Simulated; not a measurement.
## SnPbO₃, space group Pm-3m: a Berry-phase polarisation, step by step

Computed with an electronic-structure code, Python API.

Interactive session:
```pycon
>>> import warnings
>>> import dft as az
>>> import numpy as np
>>> from pymatgen.core import Lattice, Structure
>>> from pymatgen.io.ase import AseAtomsAdaptor
>>> warnings.simplefilter("ignore", az.DeckWarning)
>>> pmg_structure = Structure(
...     Lattice([[4.127671, 0.0, 0.0], [0.0, 4.127671, 0.0], [0.0, 0.0, 4.127671]]),
...     ["Sn", "Pb", "O", "O", "O"],
...     [
...         [0.5, 0.5, 0.5],
...         [0.0, 0.0, 0.0],
...         [0.5, 0.5, 0.0],
...         [0.5, 0.0, 0.5],
...         [0.0, 0.5, 0.5],
...     ],
... )
>>> cell = az.Crystal.from_ase(AseAtomsAdaptor.get_atoms(pmg_structure))
>>> cell.resolved().sites[-1]
Site(symbol='O', position=(0.0, 0.5, 0.5), moment=None, axis=None, held=None, saved=None)
>>> def polarisation(structure):
...     return (
...         structure.calculation()
...         .functional(az.Functional.PBESOL)
...         .kpoints(4, 4, 4)  # the mesh must be finer for metals
...         .occupations("fixed")
...         .polarization(string_points=10)
...         .run()
...         .polarization()
...     )
...
>>> vectors = np.array(cell.lattice.vectors)
>>> shifted = cell.move(1, to=np.array(cell.sites[1].position) + 0.02 * np.linalg.inv(vectors)[2])
>>> before, after = polarisation(cell), polarisation(shifted)
>>> for label, p in (("as typed", before), ("shifted", after)):
...     print(label, "reduced polarisation:", [round(axis.reduced, 4) for axis in p.axes], "modulo", p.modulus)
...
as typed reduced polarisation: [12.0, 12.0, 12.0] modulo 2
shifted reduced polarisation: [14.0, 14.0, 14.019] modulo 2
>>> # take the change on the nearest branch, then turn it into a dipole per cell
>>> change = np.array([b.reduced - a.reduced for a, b in zip(before.axes, after.axes)])
>>> change -= before.modulus * np.round(change / before.modulus)
>>> dipole = change @ vectors
>>> print("dipole change (e A):", np.round(dipole, 4) + 0.0)
dipole change (e A): [0.     0.     0.0784]
>>> print("column of the Born charge of", cell.sites[1].symbol, "for a shift along z:", np.round(dipole / 0.02, 2) + 0.0)
column of the Born charge of Pb for a shift along z: [0.   0.   3.92]
```

What to keep in mind:
- Spin-orbit coupling, which matters for elements this heavy, is left out.
- This cell is a computed structure, which may not be the phase found in nature.
- Polarisation is defined up to a quantum, so only the change along a continuous path has meaning.
- Hardware and time: 48 s on 1 thread of Arm Neoverse V1, with other jobs on the host, peak memory 0.53 GiB.
